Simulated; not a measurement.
## ThSi2: the effect of Hubbard term

Crystal: ThSi2.

```
Th Si
1.0
     3.98500    0.00000    0.00000
    -1.99250    3.45111    0.00000
     0.00000    0.00000    4.22000
Th Si
1 2
Direct
  0.00000 0.00000 0.00000
  0.66667 0.33333 0.50000
  0.33333 0.66667 0.50000
```

Alike in all runs:

* Program: an electronic-structure code
* Task: single point
* Functional: LDA
* Potentials or basis: built-in PAW
* Cutoff: 420 eV (not typed: the program's choice for these potentials)
* k mesh: 8 × 8 × 6
* Occupations: fermi-dirac, width 0.05 eV
* Spin: no spin polarisation
* Hubbard projectors: ortho-atomic (the default)
* Double counting: fll (the default)

```tsv
Hubbard term	pressure (GPa)
none	1.4
Th f U = 2 eV	2.9
Th f U = 3 eV	3.7
Th f U = 4 eV	?
Th f U = 5 eV	5.4
Th f U = 6 eV	6.2
Th f U = 8 eV	7.7
```

**Question.** What does the run with Hubbard term Th f U = 4 eV give?

**Answer.** Pressure 4.5 GPa.

Worked out: A straight line through the other rows of the pressure, of slope 0.798 GPa per eV, gives 4.6 GPa, against the run's 4.5.

Caveats: the PAW data sets come from PBE, with cores solved anew for the run's functional, which leaves a small shift of forces and pressure; the magnetic or orbital state may not be the lowest (some runs); U without spin polarisation on a metal has little footing (some runs); the U is typed as a test and isn't derived for this compound (some runs).

Runs at the PBE level aren't shown here.

Wall-clock times with 3 atoms in the input: LDA single point, 1.6 s; LDA+U single point (6 runs), 2.1 to 2.9 s each. They ran on 2 threads of Arm Neoverse V2. Launch command: `dft run input.yaml --threads 2 --pin off --max-ram 5632MiB --backend cpu --events-out ev --progress --plain --runs-dir out`. The times give a sense of scale, and aren't a controlled comparison. The hosts were shared, so the times are rough. The program was a development build.
